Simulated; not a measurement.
# Y₂MgSe₄ — 25Mg NMR of the central transition

Cell: a Materials Project structure (computed, not necessarily an observed phase), taken as it stands.

Space group I-42d (No. 122); a = 8.6072, c = 8.9390 Å.

```csv
site,Wyckoff,site symmetry,x,y,z
Y,8d,.2.,0.1314,0.2500,0.6250
Mg,4a,-4..,0.0000,0.0000,0.0000
Se,16e,1,0.0661,0.1958,0.3121
```

One atom of each set is listed; the run and its k-mesh use a cell of 14 atoms with edges of 7.55, 7.55, 7.55 Å.

All values are calculated (DFT, PBE, plane waves and PAW, scalar-relativistic, 420 eV cutoff, Γ-centred 5×5×5 k-points, Fermi–Dirac smearing 0.02 eV), not measured.

25Mg has I = 5/2 and Q = 199.4 mb (Pyykkö 2018); at 35.2 T its Larmor frequency is ν₀ = 91.8 MHz. Only the quadrupole interaction is simulated: positions count from each site's isotropic chemical shift, and shift anisotropy, dipolar and J coupling are left out.

Question: Give C_Q, η, the quadrupolar product P_Q = |C_Q|(1 + η²/3)^½, the second-order isotropic shift and the breadth of the pattern (static powder) for each Mg site.

Answer: 

| site | first shell | C_Q (MHz) | η | P_Q (MHz) | δ_QIS (ppm) | breadth (kHz) |
| --- | --- | --- | --- | --- | --- | --- |
| Mg | 4 Se at 2.74 Å; also 4 Se at 3.31 Å | 9.18 | 0.00 | 9.18 | -60.0 | 28.7 |

δ_QIS = −(ν_Q²/30ν₀²)[I(I+1) − 3/4](1 + η²/3) × 10⁶ ppm with ν_Q = 3|C_Q|/[2I(2I−1)]; it falls as 1/B₀² in ppm, and the breadth as 1/B₀ in kHz.

An axis of threefold or higher order runs through Mg, so V_zz lies along it and η is zero.

Hardware: 1 thread of Arm Neoverse V2 (aarch64; 8 cores open to the job, memory cap 2.5 GiB, no GPU), a shared host with a load of 0.6 a core. Wall time 2 min, CPU time 2 min, peak memory 0.87 GiB.
